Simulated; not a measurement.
## AgF2: all-electron results

```
Ag F
1.0
     3.34000    0.00000    0.00000
     0.00000    4.57000    0.00000
    -2.89432    0.00000    4.62859
Ag F
2 4
Direct
  0.00000 0.50000 0.50000
  0.00000 0.00000 0.00000
  0.27000 0.80000 0.80000
  0.73000 0.30000 0.70000
  0.73000 0.20000 0.20000
  0.27000 0.70000 0.30000
```

Atom numbers follow the list: Ag1, Ag2, F3, F4, F5, F6.

The geometry is COD entry 1509319, unchecked; take it as a test cell.

Methods: DFT, PBE, all-electron LAPW, scalar-relativistic; DFT, PBE, PAW with the program's default frozen-core files, scalar-relativistic.

For LAPW: a Γ-centred 7×5×5 k mesh, Fermi–Dirac smearing of 0.01 eV, basis error target 0.5 meV/atom, no spin polarisation; the mesh is coarse along some axis. PAW takes a cutoff of 420 eV at this cell. The runs share mesh, smearing and spin set-up. Values come from LAPW unless marked.

```json
{
 "Band gap": "none at this level of theory (metallic, semimetallic, or a small gap that the functional closes)",
 "Löwdin charges (with 0.21 e of the cell spilling out of the atomic basis, so their sizes and signs hang on that basis)": "Ag1 1.22, F3 -0.56 e",
 "Pressure at this cell": "41.9 GPa",
 "Largest force": "0.627 eV/Å on F4",
 "Volume per atom": "79.5 bohr³"
}
```

(1) Stress xx, yy, zz (compression positive): what does the calculation give?

(2) Density of states at the Fermi level (0.2 eV bin): what does the calculation give?

(3) Bader charges (from the PAW run): what does the calculation give?

## Answers

(1) 45.24, 39.69, 40.74 GPa.

(2) 1.30 states/eV per cell.

(3) Ag1 +1.23, F3 -0.62 e.

Of two timed runs behind this (inputs of 6 atoms), the shorter needed 23 s of wall time and the longer 74 s, on 2 threads (processor not recorded). The program was a development build.
